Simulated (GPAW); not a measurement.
Here is a GPAW 26.7.0 calculation.

The input run.py:

```python
from ase import Atoms
from ase.eos import EquationOfState
from ase.io import Trajectory
from ase.units import GPa
from gpaw import GPAW, PW

atoms = Atoms(['Se', 'Se', 'Se', 'Se', 'Ge', 'Ge', 'Ge', 'Ge'],
              cell=[[10.79, 0.0, 0.0],
                    [0.0, 3.82, 0.0],
                    [0.0, 0.0, 4.38]],
              scaled_positions=[[0.148, 0.25, 0.503],
                                [0.648, 0.25, 0.997],
                                [0.352, 0.75, 0.003],
                                [0.852, 0.75, 0.497],
                                [0.879, 0.25, 0.106],
                                [0.379, 0.25, 0.394],
                                [0.621, 0.75, 0.606],
                                [0.121, 0.75, 0.894]],
              pbc=True)

traj = Trajectory('eos.traj', 'w')
volumes, energies = [], []
for x in [0.94, 0.96, 0.98, 1.0, 1.02, 1.04, 1.06]:
    a = atoms.copy()
    a.set_cell(atoms.cell * x**(1 / 3), scale_atoms=True)
    calc = GPAW(mode=PW(600),
                xc='PBE',
                kpts={'size': (3, 7, 6), 'gamma': True},
                occupations={'name': 'fermi-dirac', 'width': 0.05},
                nbands=37,
                convergence={'density': 1e-05, 'energy': 1e-05},
                maxiter=150,
                txt=f'eos-{x:.2f}.txt')
    a.calc = calc
    energies.append(a.get_potential_energy(force_consistent=True))
    volumes.append(a.get_volume())
    p = -a.get_stress()[:3].mean() / GPa
    calc.write(f'eos-{x:.2f}.gpw')
    traj.write(a)
    print(f'{x:.2f} {volumes[-1]:10.4f} A^3 {energies[-1]:14.6f} eV {p:9.3f} GPa', flush=True)

v0, e0, B = EquationOfState(volumes, energies, eos='birchmurnaghan').fit()
print(f'V0 = {v0:.4f} A^3, E0 = {e0:.6f} eV, B0 = {B / GPa:.2f} GPa')
```

Potentials or basis: GPAW PAW data sets (gpaw-data 1.2.1), pw.

Launch:

```sh
$ OMP_NUM_THREADS=1 python run.py
```

Problem. Predict the bulk modulus at fixed shape and positions.

Solution. 54 GPa.

Problem. Estimate the equilibrium volume.

Solution. 23.78 Å³/atom.

Problem. Predict the pressure derivative of the bulk modulus.

Solution. 4.3.

Energy against volume, from the lowest point:
| volume (Å³/atom) | energy (meV/atom) |
| --- | --- |
| 21.213 | 56.85 |
| 21.664 | 37.14 |
| 22.115 | 22.08 |
| 22.567 | 11.22 |
| 23.018 | 4.16 |
| 23.469 | 0.53 |
| 23.921 | 0.00 |

Caveat: the cell was scaled at fixed shape and fractional positions, which overstates the stiffness of a crystal with free parameters, most of all of layers and chains.

Timing: the PBE equation of state behind this (8 atoms in its input) needed 32 min on one thread of Arm Neoverse V1. The host was shared with other jobs.
